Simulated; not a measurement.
Computed properties of VO

```
V O
1.0
     0.00000    2.03550    2.03550
     2.03550    0.00000    2.03550
     2.03550    2.03550    0.00000
V O
1 1
Direct
  0.50000 0.50000 0.50000
  0.00000 0.00000 0.00000
```

Atoms are numbered in the order listed.

The conventional cell has a = 4.071 Å, b = 4.071 Å, c = 4.071 Å, α = 90.00°, β = 90.00°, γ = 90.00°. Around V (atom 1) lie 6 O at 2.04 Å. Around O (atom 2) lie 6 V at 2.04 Å.

The geometry is COD entry 1537725, unchecked; take it as a test cell.

Semilocal functionals without U often leave such compounds metallic or with too small a gap, and the real magnetic order may differ.

Methods: DFT, PBE, all-electron LAPW, scalar-relativistic; DFT, PBE, PAW with the program's default frozen-core files, scalar-relativistic.

For LAPW: a Γ-centred 14×14×14 k mesh, Fermi–Dirac smearing of 0.05 eV, basis error target 1 meV/atom, spin-polarised from start moments V1 1.5 μB (the moments died away, and the run ended non-magnetic). PAW takes a cutoff of 420 eV at this cell. The runs share mesh, smearing and spin set-up. Values come from LAPW unless marked.

```json
{
  "Pressure at this cell": "23.9 GPa",
  "Band gap": "none: bands cross the Fermi level, a metal",
  "Density of states at the Fermi level (0.2 eV bin)": "2.26 states/eV per cell",
  "Löwdin charges (with 0.08 e of the cell spilling out of the atomic basis, so their sizes and signs hang on that basis)": "V1 0.77, O2 -0.68 e",
  "Bader charges (from the PAW run)": "V1 +1.42, O2 -1.42 e",
  "Volume per atom": "8.43 Å³"
}
```

Of two timed runs behind this (inputs of 2 atoms), the shorter took 30 s of wall time and the longer 2.1 min, on one thread (processor not recorded). The program was a development build.
